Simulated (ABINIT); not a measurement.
# WC (Fm-3m) in ABINIT: notebook

One crystal, WC, is run at these levels: PBEsol, RPBE; tasks: single point.

Everything below comes from runs of ABINIT 10.8.3 (patched build). Logs are shortened: lines on timing, memory, paths and dates and some standing lists are left out, and cuts for length are marked. The log counts tension as positive stress, the text compression.

## (1) Starting point

The structure is cubic, space group Fm-3m (No. 225). Conventional cell: a = 4.385 Å, b = 4.385 Å, c = 4.385 Å, α = 90.00°, β = 90.00°, γ = 90.00°. Around W (site symmetry m-3m) lie 6 C at 2.19 Å. C (site symmetry m-3m) has 6 W at 2.19 Å as nearest neighbours.

Measurements of this composition are mostly on another form, of space group No. 187.

## (2) Single point, PBEsol

Input file run.abi:

```
# Pseudopotentials
pp_dirpath "./"
pseudos "W.GGA_PBE-JTH.xml, C.GGA_PBE-JTH.xml"

# Structure
acell 3*1.0
rprim
     0.0000000000     4.1435722378     4.1435722378
     4.1435722378     0.0000000000     4.1435722378
     4.1435722378     4.1435722378     0.0000000000
ntypat 2
znucl 74 6
natom 2
typat 1 2
xred
     0.0000000000     0.0000000000     0.0000000000
     0.5000000000     0.5000000000     0.5000000000

# Plane-wave basis
ecut 23.0
pawecutdg 45.0
pawxcdev 0

# k points
kptopt 1
ngkpt 10 10 10
nshiftk 1
shiftk 0.0 0.0 0.0

# Exchange and correlation
ixc -116133

# Bands and occupations
nband 13
occopt 3
tsmear 0.05 eV

# SCF cycle
nstep 100
tolvrs 1.0e-9

# Output
iomode 3
prtwf 0
prtden 0
prteig 0
prtebands 0
enunit 2
```

Potentials or basis: JTH PAW PBE v2.0.

Command:

```sh
$ abinit run.abi > log 2>&1
```

run.abo:

```text
.Version 10.8.3 of ABINIT
 Symmetries : space group Fm -3 m (#225); Bravais cF (face-center cubic)
================================================================================
 Values of the parameters that define the memory need of the present run
     intxc =       0    ionmov =       0      iscf =      17    lmnmax =      18
     lnmax =       6     mgfft =      27  mpssoang =       3    mqgrid =    3001
     natom =       2  nloc_mem =       2    nspden =       1   nspinor =       1
    nsppol =       1      nsym =      48    n1xccc =       1    ntypat =       2
    occopt =       3   xclevel =       2
       mpw =         763          nfft =       19683          nkpt =          47
 PAW method is used; the additional fine FFT grid is defined by:
   mgfftf=        36    nfftf =     46656
================================================================================
================================================================================

--------------------------------------------------------------------------------
------------- Echo of variables that govern the present computation ------------
--------------------------------------------------------------------------------
 -outvars: echo values of preprocessed input variables --------
            acell      1.0000000000E+00  1.0000000000E+00  1.0000000000E+00 Bohr
              amu      1.83850000E+02  1.20110000E+01
             ecut      2.30000000E+01 Hartree
           enunit           2
              ixc     -116133
         kptrlatt       10    0    0      0   10    0      0    0   10
          kptrlen      5.85989606E+01
            natom           2
            nband          13
            ngfft          27      27      27
          ngfftdg          36      36      36
             nkpt          47
            nstep         100
             nsym          48
           ntypat           2
           occopt           3
        pawecutdg      4.50000000E+01 Hartree
         pawxcdev           0
           prtden           0
        prtebands           0
           prteig           0
            prtwf           0
            rprim      0.0000000000E+00  4.1435722378E+00  4.1435722378E+00
                       4.1435722378E+00  0.0000000000E+00  4.1435722378E+00
                       4.1435722378E+00  4.1435722378E+00  0.0000000000E+00
          spgroup         225
           tolvrs      1.00000000E-09
           tsmear      1.83746611E-03 Hartree
            typat      1  2
           useylm           1
           xangst      0.0000000000E+00  0.0000000000E+00  0.0000000000E+00
                       2.1926839985E+00  2.1926839985E+00  2.1926839985E+00
            xcart      0.0000000000E+00  0.0000000000E+00  0.0000000000E+00
                       4.1435722378E+00  4.1435722378E+00  4.1435722378E+00
             xred      0.0000000000E+00  0.0000000000E+00  0.0000000000E+00
                       5.0000000000E-01  5.0000000000E-01  5.0000000000E-01
            znucl       74.00000    6.00000

================================================================================

 chkinp: Checking input parameters for consistency.

================================================================================
== DATASET  1 ==================================================================

--- !DatasetInfo
iteration_state: {dtset: 1, }
dimensions: {natom: 2, nkpt: 47, mband: 13, nsppol: 1, nspinor: 1, nspden: 1, mpw: 763, }
cutoff_energies: {ecut:  23.0, pawecutdg:  45.0, }
electrons: {nelect:   1.80000000E+01, charge:   0.00000000E+00, occopt:   3.00000000E+00, tsmear:   1.83746611E-03, }
meta: {optdriver: 0, ionmov: 0, optcell: 0, iscf: 17, paral_kgb: 0, }
...

 Real(R)+Recip(G) space primitive vectors, cartesian coordinates (Bohr,Bohr^-1):
 R(1)=  0.0000000  4.1435722  4.1435722  G(1)= -0.1206688  0.1206688  0.1206688
 R(2)=  4.1435722  0.0000000  4.1435722  G(2)=  0.1206688 -0.1206688  0.1206688
 R(3)=  4.1435722  4.1435722  0.0000000  G(3)=  0.1206688  0.1206688 -0.1206688
 Unit cell volume ucvol=  1.4228357E+02 bohr^3
 Angles (23,13,12)=  6.00000000E+01  6.00000000E+01  6.00000000E+01 degrees

 Coarse grid specifications (used for wave-functions):

 getcut: wavevector=  0.0000  0.0000  0.0000  ngfft=  27  27  27
         ecut(hartree)=     23.000   => boxcut(ratio)=   2.05824

 Fine grid specifications (used for densities):

 getcut: wavevector=  0.0000  0.0000  0.0000  ngfft=  36  36  36
         ecut(hartree)=     45.000   => boxcut(ratio)=   2.03442

--- Pseudopotential description ------------------------------------------------
- pspini: atom type   1  psp file is ./W.GGA_PBE-JTH.xml
 Pseudopotential format is: paw10
 basis_size (lnmax)=  6 (lmn_size= 18), orbitals=   0   0   1   1   2   2
 Spheres core radius: rc_sph= 2.41188978
[... 51 lines left out ...]
  sigma(3 3)=  3.22313705E-04  sigma(2 1)=  0.00000000E+00

--- !ResultsGS
iteration_state: {dtset: 1, }
comment   : Summary of ground state results
lattice_vectors:
- [  0.0000000,   4.1435722,   4.1435722, ]
- [  4.1435722,   0.0000000,   4.1435722, ]
- [  4.1435722,   4.1435722,   0.0000000, ]
lattice_lengths: [   5.85990,    5.85990,    5.85990, ]
lattice_angles: [ 60.000,  60.000,  60.000, ] # degrees, (23, 13, 12)
lattice_volume:   1.4228357E+02
convergence: {deltae:  3.226E-12, res2:  2.592E-10, residm:  3.868E-06, diffor: null, }
etotal    :  -7.48089921E+01
entropy   :   0.00000000E+00
fermie    :   4.12023196E-01
cartesian_stress_tensor: # hartree/bohr^3
- [  3.22313705E-04,   0.00000000E+00,   0.00000000E+00, ]
- [  0.00000000E+00,   3.22313705E-04,   0.00000000E+00, ]
- [  0.00000000E+00,   0.00000000E+00,   3.22313705E-04, ]
pressure_GPa:  -9.4828E+00
xred      :
- [  0.0000E+00,   0.0000E+00,   0.0000E+00,  W]
- [  5.0000E-01,   5.0000E-01,   5.0000E-01,  C]
cartesian_forces: # hartree/bohr
- [ -0.00000000E+00,  -0.00000000E+00,  -0.00000000E+00, ]
- [ -0.00000000E+00,  -0.00000000E+00,  -0.00000000E+00, ]
force_length_stats: {min:   0.00000000E+00, max:   0.00000000E+00, mean:   0.00000000E+00, }
...

 Integrated electronic density in atomic spheres:
 ------------------------------------------------
 Atom  Sphere_radius  Integrated_density
    1        2.41189         11.79551814
    2        1.50737          2.47372635

================================================================================

 ----iterations are completed or convergence reached----

 Mean square residual over all n,k,spin=   84.602E-10; max=  38.676E-07
 reduced coordinates (array xred) for    2 atoms
       0.000000000000      0.000000000000      0.000000000000
       0.500000000000      0.500000000000      0.500000000000
 rms dE/dt=  0.0000E+00; max dE/dt=  0.0000E+00; dE/dt below (all hartree)
    1       0.000000000000      0.000000000000      0.000000000000
    2       0.000000000000      0.000000000000      0.000000000000

 cartesian coordinates (angstrom) at end:
    1      0.00000000000000     0.00000000000000     0.00000000000000
    2      2.19268399848656     2.19268399848656     2.19268399848656

 cartesian forces (hartree/bohr) at end:
    1     -0.00000000000000    -0.00000000000000    -0.00000000000000
    2     -0.00000000000000    -0.00000000000000    -0.00000000000000
 frms,max,avg= 0.0000000E+00 0.0000000E+00   0.000E+00  0.000E+00  0.000E+00 h/b

 cartesian forces (eV/Angstrom) at end:
    1     -0.00000000000000    -0.00000000000000    -0.00000000000000
    2     -0.00000000000000    -0.00000000000000    -0.00000000000000
 frms,max,avg= 0.0000000E+00 0.0000000E+00   0.000E+00  0.000E+00  0.000E+00 e/A
 length scales=  1.000000000000  1.000000000000  1.000000000000 bohr
              =  0.529177210544  0.529177210544  0.529177210544 angstroms
 Fermi (or HOMO) energy (hartree) =   0.41202   Average Vxc (hartree)=  -0.49957
 Eigenvalues (hartree) for nkpt=  47  k points:
 kpt#   1, nband= 13, wtk=  0.00100, kpt=  0.0000  0.0000  0.0000 (reduced coord)
  -2.36077   -1.03718   -1.03718   -1.03718   -0.16992    0.30849    0.30849    0.30849
   0.37302    0.37302    0.37302    0.37438    0.37438
      occupation numbers for kpt#   1
   2.00000    2.00000    2.00000    2.00000    2.00000    2.00000    2.00000    2.00000
   2.00000    2.00000    2.00000    2.00000    2.00000
 prteigrs : prtvol=0 or 1, do not print more k-points.

 Fermi (or HOMO) energy (eV) =  11.21172   Average Vxc (eV)= -13.59405
 Eigenvalues (   eV  ) for nkpt=  47  k points:
 kpt#   1, nband= 13, wtk=  0.00100, kpt=  0.0000  0.0000  0.0000 (reduced coord)
 -64.23975  -28.22316  -28.22316  -28.22316   -4.62386    8.39457    8.39457    8.39457
  10.15037   10.15037   10.15037   10.18736   10.18736
 prteigrs : prtvol=0 or 1, do not print more k-points.

--- !EnergyTerms
iteration_state     : {dtset: 1, }
comment             : Components of total free energy in Hartree
kinetic             :  1.01621657412963E+01
hartree             :  1.05821861588073E+01
xc                  : -9.74575375795713E+00
Ewald energy        : -6.60083123949537E+01
psp_core            :  6.50842939588279E+00
local_psp           : -3.04063668346742E+01
PAW spherical_terms :  4.09889187576239E+00
internal            : -7.48087598158363E+01
'-kT*entropy'       : -2.32604633278363E-04
total_energy        : -7.48089924204696E+01
total_energy_eV     : -2.03565638742606E+03
...

--- !EnergyTermsDC
iteration_state     : {dtset: 1, }
comment             : '"Double-counting" decomposition of free energy'
band_energy         : -9.28584323827024E+00
Ewald energy        : -6.60083123949537E+01
psp_core            :  6.50842939588279E+00
xc_dc               : -1.38126489637035E+01
PAW spherical_terms :  7.78961568799008E+00
internal            : -7.48087595130546E+01
'-kT*entropy'       : -2.32604633278363E-04
total_energy_dc     : -7.48089921176878E+01
total_energy_dc_eV  : -2.03565637918695E+03
...

--- !EnergyTermsWithPAWCore
iteration_state     : {dtset: 1, }
comment             : 'Components of total free energy, including PAW core contributions'
Total energy        : -1.61761907833253E+04
Total energy DC     : -1.61761907830225E+04
Total energy (eV)   : -4.40176575393743E+05
Total energy DC (eV): -4.40176575385504E+05
...

 Cartesian components of stress tensor (hartree/bohr^3)
  sigma(1 1)=  3.22313705E-04  sigma(3 2)=  0.00000000E+00
  sigma(2 2)=  3.22313705E-04  sigma(3 1)=  0.00000000E+00
  sigma(3 3)=  3.22313705E-04  sigma(2 1)=  0.00000000E+00

-Cartesian components of stress tensor (GPa)         [Pressure= -9.4828E+00 GPa]
- sigma(1 1)=  9.48279661E+00  sigma(3 2)=  0.00000000E+00
- sigma(2 2)=  9.48279661E+00  sigma(3 1)=  0.00000000E+00
- sigma(3 3)=  9.48279661E+00  sigma(2 1)=  0.00000000E+00

== END DATASET(S) ==============================================================
================================================================================

 -outvars: echo values of variables after computation  --------
            acell      1.0000000000E+00  1.0000000000E+00  1.0000000000E+00 Bohr
           etotal     -7.4808992118E+01
            fcart     -0.0000000000E+00 -0.0000000000E+00 -0.0000000000E+00
                      -0.0000000000E+00 -0.0000000000E+00 -0.0000000000E+00
            rprim      0.0000000000E+00  4.1435722378E+00  4.1435722378E+00
                       4.1435722378E+00  0.0000000000E+00  4.1435722378E+00
                       4.1435722378E+00  4.1435722378E+00  0.0000000000E+00
           strten      3.2231370549E-04  3.2231370549E-04  3.2231370549E-04
                       0.0000000000E+00  0.0000000000E+00  0.0000000000E+00
           xangst      0.0000000000E+00  0.0000000000E+00  0.0000000000E+00
                       2.1926839985E+00  2.1926839985E+00  2.1926839985E+00
             xred      0.0000000000E+00  0.0000000000E+00  0.0000000000E+00
                       5.0000000000E-01  5.0000000000E-01  5.0000000000E-01
 Calculation completed.
```

Wall time 36 s (1 thread of Arm Neoverse V1, shared host); peak memory 0.11 GiB.

What came out:

```
Free energy                                           : -2035.6564 eV
Pressure                                              : -9.5 GPa
Band gap on the k mesh                                : none (metal or under the smearing width)
Valence electrons inside the program's atomic spheres : W 11.80; C 2.47
```

Levels at points of the mesh, in eV from the Fermi level:
```csv
k point,band 5,band 6,band 7,band 8,band 9,band 10,band 11,band 12,band 13
"(0.00, 0.00, 0.00)",-15.84,-2.82,-2.82,-2.82,-1.06,-1.06,-1.06,-1.02,-1.02
"(0.50, 0.00, 0.00)",-11.19,-9.86,-6.62,-6.62,0.99,0.99,2.27,4.89,8.75
"(0.50, 0.50, 0.00)",-13.58,-5.85,-5.64,-2.52,-2.52,0.80,2.22,2.22,5.34
```

Caveat: the PAW data sets were made with another functional, which shifts forces and pressure a little.

## (3) Single point, RPBE

Edit run.abi of step 2 so:

```diff
@@ -30,3 +30,3 @@
 # Exchange and correlation
-ixc -116133
+ixc 15
```

Potentials or basis: JTH PAW PBE v2.0.

Command:

```sh
$ abinit run.abi > log 2>&1
```

run.abo:

```text
.Version 10.8.3 of ABINIT
 Symmetries : space group Fm -3 m (#225); Bravais cF (face-center cubic)
================================================================================
 Values of the parameters that define the memory need of the present run
     intxc =       0    ionmov =       0      iscf =      17    lmnmax =      18
     lnmax =       6     mgfft =      27  mpssoang =       3    mqgrid =    3001
     natom =       2  nloc_mem =       2    nspden =       1   nspinor =       1
    nsppol =       1      nsym =      48    n1xccc =       1    ntypat =       2
    occopt =       3   xclevel =       2
       mpw =         763          nfft =       19683          nkpt =          47
 PAW method is used; the additional fine FFT grid is defined by:
   mgfftf=        36    nfftf =     46656
================================================================================
================================================================================

--------------------------------------------------------------------------------
------------- Echo of variables that govern the present computation ------------
--------------------------------------------------------------------------------
 -outvars: echo values of preprocessed input variables --------
            acell      1.0000000000E+00  1.0000000000E+00  1.0000000000E+00 Bohr
              amu      1.83850000E+02  1.20110000E+01
             ecut      2.30000000E+01 Hartree
           enunit           2
              ixc          15
         kptrlatt       10    0    0      0   10    0      0    0   10
          kptrlen      5.85989606E+01
            natom           2
[... 226 lines left out ...]
internal            : -7.46489594315600E+01
'-kT*entropy'       : -2.38916654245659E-04
total_energy_dc     : -7.46491983482142E+01
total_energy_dc_eV  : -2.03130816920610E+03
...

--- !EnergyTermsWithPAWCore
iteration_state     : {dtset: 1, }
comment             : 'Components of total free energy, including PAW core contributions'
Total energy        : -1.61815287591628E+04
Total energy DC     : -1.61815287539287E+04
Total energy (eV)   : -4.40321829116029E+05
Total energy DC (eV): -4.40321828973602E+05
...

 Cartesian components of stress tensor (hartree/bohr^3)
  sigma(1 1)= -1.04146645E-04  sigma(3 2)=  0.00000000E+00
  sigma(2 2)= -1.04146645E-04  sigma(3 1)=  0.00000000E+00
  sigma(3 3)= -1.04146645E-04  sigma(2 1)=  0.00000000E+00

-Cartesian components of stress tensor (GPa)         [Pressure=  3.0641E+00 GPa]
- sigma(1 1)= -3.06410008E+00  sigma(3 2)=  0.00000000E+00
- sigma(2 2)= -3.06410008E+00  sigma(3 1)=  0.00000000E+00
- sigma(3 3)= -3.06410008E+00  sigma(2 1)=  0.00000000E+00

== END DATASET(S) ==============================================================
================================================================================

 -outvars: echo values of variables after computation  --------
            acell      1.0000000000E+00  1.0000000000E+00  1.0000000000E+00 Bohr
           etotal     -7.4649198348E+01
            fcart     -0.0000000000E+00 -0.0000000000E+00 -0.0000000000E+00
                      -0.0000000000E+00 -0.0000000000E+00 -0.0000000000E+00
            rprim      0.0000000000E+00  4.1435722378E+00  4.1435722378E+00
                       4.1435722378E+00  0.0000000000E+00  4.1435722378E+00
                       4.1435722378E+00  4.1435722378E+00  0.0000000000E+00
           strten     -1.0414664478E-04 -1.0414664478E-04 -1.0414664478E-04
                       0.0000000000E+00  0.0000000000E+00  0.0000000000E+00
           xangst      0.0000000000E+00  0.0000000000E+00  0.0000000000E+00
                       2.1926839985E+00  2.1926839985E+00  2.1926839985E+00
             xred      0.0000000000E+00  0.0000000000E+00  0.0000000000E+00
                       5.0000000000E-01  5.0000000000E-01  5.0000000000E-01
 Calculation completed.
```

Run time: 29 s. Hardware: 1 thread of Arm Neoverse V1, shared host; peak memory 0.11 GiB.

What came out:

```
Free energy                                           : -2031.3082 eV
Pressure                                              : 3.1 GPa
Band gap on the k mesh                                : none (metal or under the smearing width)
Valence electrons inside the program's atomic spheres : W 11.77; C 2.49
```

Caveat: the PAW data sets were made with another functional, which shifts forces and pressure a little.
